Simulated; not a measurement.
The following input was run with an electronic-structure code.

```yaml
crystal:
  lattice:
    - [0.0, 2.503134614, 2.503134614]
    - [2.503134614, 0.0, 2.503134614]
    - [2.503134614, 2.503134614, 0.0]
  atoms:
    - { symbol: Zr, position: [0.0, 0.0, 0.0] }
    - { symbol: S, position: [0.5, 0.5, 0.5] }
basis:
  ecutwfc: 420
kpoints:
  mp_grid: { grid: [14, 14, 14] }
hamiltonian:
  xc: pbesol
scf:
  occupations: { method: gaussian, width: 0.1 }
output:
  forces: true
  stress: true
  eigenvalues: true
  write_density: true
  write_potential: true
  elf: true
  volumetric_format: npy
```

Launched with
```bash
dft run input.yaml --threads 1 --pin off --max-ram 2560MiB --backend cpu --events-out ev --progress --plain --runs-dir out
```

Method: DFT PBEsol, scalar-relativistic, plane waves, PAW.

Part of what the program printed, abridged:

```
Pseudopotentials: kind: paw
Pseudopotential: Zr, paw, valence charge 12, recommended cutoff 420 eV (normal)
Pseudopotential: S, paw, valence charge 6, recommended cutoff 420 eV (normal)
Functional definition: PBEsol
Crystal: 2 atoms, lattice volume = 31.368 Å³
Basis set: ecut = 420 eV, 609 PW (Γ), exchange–correlation on 48×48×48 points (8 copies of the dense FFT grid, shifted against one another)
Bands: 13, of which v1, the nominal top of the filled ones, is band 9 counted from 1 (8 counted from 0)
Symmetry: 48 space group operations
Space group: Fm-3m (ITA 225), of the structure as read, at distance tolerance 3.2e-5 Å
k-points: 104 of 2744
Initial density: superposition of atomic densities (neutral atoms: chi_scale 0, normalization atom), corrected by the library's trained network
Initial wavefunctions: pseudopotential atomic-orbital guess
Functional: x = pbesol(κ = 0.804, μ = 0.12345679), c = pbesol(β = 0.046)
SCF iter   1: F=—  HF=-5016.456657 eV  |F-HF|=—  |Δ(HF+E_count)|=         —  Δρ=4.29e-3  dr2=5.97e-3  ethr=1.77e-3  ⟨swp⟩=5.6  Hψ=17308  notcnv=0
automatic band count: the SCF goes on with 17 bands, as 13 were too few: the levels above may hold too much charge
SCF iter   2: F=—  HF=-5016.453436 eV  |F-HF|=—  |Δ(HF+E_count)|=   3.22e-3  Δρ=2.93e-3  dr2=2.87e-3  ethr=3.32e-5  ⟨swp⟩=1.5  Hψ=2699  notcnv=0  defer=2
SCF iter   3: F=—  HF=-5016.452663 eV  |F-HF|=—  |Δ(HF+E_count)|=   7.73e-4  Δρ=8.27e-4  dr2=2.46e-4  ethr=1.60e-5  ⟨swp⟩=2.0  Hψ=2348  notcnv=0  defer=2
SCF iter   4: F=—  HF=-5016.452600 eV  |F-HF|=—  |Δ(HF+E_count)|=   6.23e-5  Δρ=4.72e-4  dr2=7.29e-5  ethr=1.37e-6  ⟨swp⟩=1.6  Hψ=1804  notcnv=0  defer=2
SCF iter   5: F=—  HF=-5016.452567 eV  |F-HF|=—  |Δ(HF+E_count)|=   3.32e-5  Δρ=8.98e-5  dr2=2.52e-6  ethr=4.05e-7  ⟨swp⟩=2.0  Hψ=2426  notcnv=0  defer=2
SCF iter   6: F=-5016.452566 eV  HF=-5016.452566 eV  |F-HF|=6.89e-8  |Δ(HF+E_count)|=   9.98e-7  Δρ=1.61e-5  dr2=8.72e-8  ethr=5.56e-10  ⟨swp⟩=9.2  Hψ=11280  notcnv=0
SCF 1 converged in 6 iterations: F = -5016.452566 eV  dr2 = 8.72e-8
SCF converged after 6 iterations
Free energy (F): -5016.452566 eV
Harris-Foulkes:  -5016.452566 eV  (|F-HF|=6.89e-8)
Internal energy: -5016.446224 eV  (E = F + TS)
E sigma→0 (E₀):  -5016.449395 eV
Entropy (-TS):   -0.006342 eV (-3.171 meV/atom)
Fermi energy:    16.917146 eV
--- Per-component energies (eV) ---
  E_band       = -31.423426
  E_kinetic    = 452.824364
  E_local      = -617.650923  (includes V_loc(G=0)·N_el)
  E_nonlocal   = 109.602322
  E_hartree    = 197.816267
  E_xc         = -262.025223
  E_vxc        = -285.003902  (∫ρ·V_xc dr)
  E_paw        = -3484.683416  (= ΣΔE_a)
  E_vpaw       = -86.835648  (= ΣTr[D̂ρ^β])
  E_aug_tail   = 0.000025  (compensation charges beyond the density's cutoff)
  E_ewald      = -1412.557311
  E_core_change = 0.227670  (= ΣΔE_core)
  E_smearing   = -0.006342  (= −TS)
--- Forces (eV/Å), atoms counted from 1 ---
  atom   1  Zr     0.00000000     0.00000000     0.00000000
  atom   2  S      0.00000000     0.00000000     0.00000000
--- Stress (GPa, compression-positive) ---
       17.193832       0.000000       0.000000
        0.000000      17.193832       0.000000
        0.000000       0.000000      17.193832
  P = ⅓ Tr σ = 17.1938 GPa (171.938 kbar)
--- Band table (eV; the first three rows and the last of 104) ---
  k-point 0: bands = ["-32.6354", "-10.6348", "-10.6348", "-10.6348", "0.4586", "13.4300", "13.4300", "13.4300", "15.2181", "15.2181", "15.2181", "16.0504", "16.0504", "20.0274", "24.0748", "30.4349", "30.4349"]
  k-point 1: bands = ["-32.6328", "-10.6685", "-10.6374", "-10.6374", "0.5486", "12.9382", "13.0566", "13.0566", "15.3665", "15.3665", "15.4512", "16.5136", "16.5136", "20.3398", "24.3506", "29.9371", "30.1424"]
  k-point 2: bands = ["-32.6253", "-10.7614", "-10.6445", "-10.6445", "0.8059", "11.9463", "12.3634", "12.3634", "15.7095", "15.7095", "15.8056", "17.5700", "17.5700", "21.1347", "25.0692", "28.9122", "29.2770"]
  k-point 103: bands = ["-32.5641", "-11.0038", "-10.9390", "-10.8585", "1.8599", "10.4230", "10.6428", "10.8534", "16.2526", "17.6837", "19.0473", "19.8905", "20.0718", "25.2182", "25.6894", "26.4987", "27.6785"]
```

The run converged.

It took 8.5 s on 1 thread of Intel(R) Xeon(R) Platinum 8259CL CPU @ 2.50GHz (Skylake/Cascade Lake) (shared host), peak memory 0.41 GiB.